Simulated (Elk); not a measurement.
K2S under changes of volume

One of the cells (33.959 Å³/atom); the others are scaled copies at fixed shape and fractional positions:

```
K S
1.0
     0.00000    3.70694    3.70694
     3.70694    0.00000    3.70694
     3.70694    3.70694    0.00000
K S
2 1
Direct
  0.25000 0.25000 0.25000
  0.75000 0.75000 0.75000
  0.00000 0.00000 0.00000
```

The cell is a database's computed one.

```yaml
Program: Elk 11.2.3 (patched build)
Functional: PBEsol
Potentials_or_basis: APW+lo converged
rgkmax: 10
k_mesh: 6 × 6 × 6
Occupations: fermi-dirac, width 0.05 eV
Spin: no spin polarisation
```

```tsv
volume (Å³/atom)	energy over the lowest point (meV/atom)	gap on the mesh (eV)
31.921	1.76	2.42
32.601	0.00	2.37
33.280	0.08	2.32
33.959	1.81	2.27
34.638	5.01	2.23
35.317	?	?
35.997	15.28	2.14
```

What does the run at 35.317 Å³/atom give?

Energy over the lowest point 9.53 meV/atom; gap on the mesh 2.18 eV.

Worked out: A Birch-Murnaghan fit of order 3 (a polynomial in V^(-2/3)) to the other rows has its minimum at 32.91 Å³/atom with B0 = V·E''(V) = 20.0 GPa and B' = 4.2. It gives 9.54 meV/atom at 35.317 Å³/atom, against the run's 9.53. A straight line through the other rows of the gap, of slope -2.33 eV per unit of ln V, gives 2.18 eV, against the run's 2.18.

Energies are extrapolated to zero smearing.

A mesh can miss the band edges.

Time and hardware: 7 timed runs behind this (PBEsol equation of state; inputs of 3 atoms) took 58 to 65 s of wall time each (median 63 s), on 4 threads of Arm Neoverse V1. Launch command: `OMP_NUM_THREADS=4 elk`. The hosts were shared with other jobs.
